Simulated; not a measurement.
# BAsO4: do energies and stresses tell the same story?

These are results of DFT LDA, scalar-relativistic, plane waves, PAW, not measurements.

Settings: cutoff 420 eV, Γ-centred mesh 8×8×8 on the computed 6-atom cell, Gaussian smearing of 0.02 eV; no spin polarisation.

Relaxed cell: I-4, a = 4.439 Å, b = 4.439 Å, c = 6.742 Å, α = 90.00°, β = 90.00°, γ = 90.00°, 6 atoms in the primitive cell. Whether it is the stable form of this composition wasn't checked.

Energies at zero smearing and pressures from the stress tensor, at volumes with shape and atoms relaxed:
```csv
V (Å³/atom),E − E(first) (meV/atom),P (GPa)
10.404,0.00,3.57
10.736,-5.32,1.71
11.068,-7.02,0.01
11.400,-5.44,-1.48
11.732,-1.10,-2.77
```

Question: Check P = −dE/dV between neighbouring volumes, and get the bulk modulus from the pressures alone.

Answer: With 1 eV/Å³ = 160.2 GPa:
```csv
middle V (Å³/atom),−ΔE/ΔV (GPa),mean P (GPa)
10.570,2.568,2.640
10.902,0.820,0.858
11.234,-0.762,-0.739
11.566,-2.097,-2.127
```

The two differ by 0.07 GPa at most. The mean of two end pressures misses the average over a step by about ΔV² P″/12, up to 0.02 GPa here; with that taken off 0.06 GPa remains, from the finite cutoff, the mesh or the relaxation's tolerance. Around V = 11.068 Å³/atom, the two neighbours give B = −V ΔP/ΔV = 11.068 × 3.19 / 0.664 = 53.2 GPa, against B0 = 51.6 GPa from the Birch–Murnaghan fit of the energies.

Wall times with 6 atoms in the input, where recorded: LDA fixed-volume relaxation (7 runs), 87 s to 2.1 min each on one thread of AMD EPYC 7R43 (Zen 3); LDA cell relaxation, 1.9 min on one thread of Arm Neoverse V1; LDA single point, 2.8 min on one thread of AMD EPYC 7R43 (Zen 3). Each time covers all that its run computed. The hosts were shared with other jobs. The program was a development build.
